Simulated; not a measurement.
# Structure relaxation of K3As

The calculation used DFT PBE, scalar-relativistic, plane waves, PAW.

The start is a database structure of K3As, space group P6_3/mmc (No. 194).

Input of the last, converged step (default PAW datasets):

```yaml
crystal:
  lattice:
    - [5.7820004829, 0.0, 0.0]
    - [-2.8910002415, 5.0073593029, 0.0]
    - [0.0, 0.0, 10.222]
  atoms:
    - { symbol: K, position: [0.0, 0.0, 0.25] }
    - { symbol: K, position: [0.0, 0.0, 0.75] }
    - { symbol: K, position: [0.3333333333, 0.6666666667, 0.583] }
    - { symbol: K, position: [0.6666666667, 0.3333333333, 0.083] }
    - { symbol: K, position: [0.3333333333, 0.6666666667, 0.917] }
    - { symbol: K, position: [0.6666666667, 0.3333333333, 0.417] }
    - { symbol: As, position: [0.3333333333, 0.6666666667, 0.25] }
    - { symbol: As, position: [0.6666666667, 0.3333333333, 0.75] }
basis:
  ecutwfc: 420
kpoints:
  mp_grid: { grid: [6, 6, 4] }
hamiltonian:
  xc: pbe
scf:
  occupations: { method: gaussian, width: 0.01 }
output:
  forces: true
  stress: true
  eigenvalues: true
relax:
  adjacent_minimum: "off"
  f_tol: 0.01
  max_steps: 80
  cell: { stress_tol: 0.05 }
```

Launched as:

```bash
dft run input.yaml --threads 1 --pin off --max-ram 2560MiB --backend cpu --events-out ev --progress --plain --runs-dir out
```

The run took 89 s on 1 thread of Intel(R) Xeon(R) Platinum 8259CL CPU @ 2.50GHz (Skylake/Cascade Lake), on a shared host, peak memory 0.68 GiB.

The program printed at the end:

```
SCF converged after 6 iterations
Free energy (F): -18941.649301 eV
Harris-Foulkes:  -18941.649301 eV  (|F-HF|=3.64e-11)
Internal energy: -18941.649301 eV  (E = F + TS)
E sigma→0 (E₀):  -18941.649301 eV
Fermi energy:    3.972279 eV
--- Per-component energies (eV) ---
  E_band       = -1261.537515
  E_kinetic    = 1727.232128
  E_local      = -8350.887196  (includes V_loc(G=0)·N_el)
  E_nonlocal   = -1263.673182
  E_hartree    = 3741.072810
  E_xc         = -967.517741
  E_vxc        = -1145.408375  (∫ρ·V_xc dr)
  E_paw        = -8362.367650  (= ΣΔE_a)
  E_vpaw       = 289.053467  (= ΣTr[D̂ρ^β])
  E_aug_tail   = -0.000005  (compensation charges beyond the density's cutoff)
  E_ewald      = -5465.508464
  E_smearing   =  0.000000  (= −TS)
  E_closure    =  0.000000  (closes the sum)
  Σ components = -18941.649301   (vs F -18941.649301, Δ=0.00e0)
--- Forces (eV/Å), atoms counted from 1 ---
  atom   1  K      0.00000000     0.00000000     0.00000000
  atom   2  K      0.00000000     0.00000000     0.00000000
  atom   3  K      0.00000000     0.00000000    -0.00441744
  atom   4  K      0.00000000     0.00000000    -0.00441744
  atom   5  K      0.00000000     0.00000000     0.00441744
  atom   6  K      0.00000000     0.00000000     0.00441744
  atom   7  As     0.00000000     0.00000000     0.00000000
  atom   8  As     0.00000000     0.00000000     0.00000000
  max |Σ_I F_I| component: 2.75e-17 eV/Å
--- Stress (GPa, compression-positive) ---
        0.039857       0.000000       0.000000
        0.000000       0.039857       0.000000
        0.000000       0.000000       0.005191
  P = ⅓ Tr σ = 0.0283 GPa (0.283 kbar)
--- Relaxed structure (3 steps of the walk, 3 accepted, 1 SCFs on fresh bases) ---
  F+E_penalty+E_count = -18941.64930087 eV   max|allowed force component| = 4.417e-3 eV/Å   (the final SCF, on the basis selected at the relaxed cell)
  cell:  # Å, volume = 308.1502 Å³
    - [5.854609, 0.000000, 0.0]
    - [-2.927305, 5.070240, 0.0]
    - [0.0, 0.0, 10.380923]
  atoms:
    - { symbol: K, position: [0.000000, 0.000000, 0.25] }
    - { symbol: K, position: [0.000000, 0.000000, 0.75] }
    - { symbol: K, position: [0.333333, 0.666667, 0.579023] }
    - { symbol: K, position: [0.666667, 0.333333, 0.079023] }
    - { symbol: K, position: [0.333333, 0.666667, 0.920977] }
    - { symbol: K, position: [0.666667, 0.333333, 0.420977] }
    - { symbol: As, position: [0.333333, 0.666667, 0.25] }
    - { symbol: As, position: [0.666667, 0.333333, 0.75] }
```

Total energies depend on the potentials used, so only differences within one code and one set of settings carry meaning.

The result has space group P6_3/mmc (No. 194). K on Wyckoff site b (2 atoms of the primitive cell) has 3 As at 3.38 Å and 6 K at 3.82 Å; K on Wyckoff site f (4 atoms of the primitive cell) has 1 As at 3.42 Å, 7 K at 3.55–3.82 Å and 3 As at 3.82 Å; As has 5 K at 3.38–3.42 Å and 6 K at 3.82 Å.

Against the elements it lies at -0.334 eV/atom. Formation energies are uncorrected and refer to the elements' standard structures at the same level.

Symmetry constrained the relaxation, so the result can be a saddle point.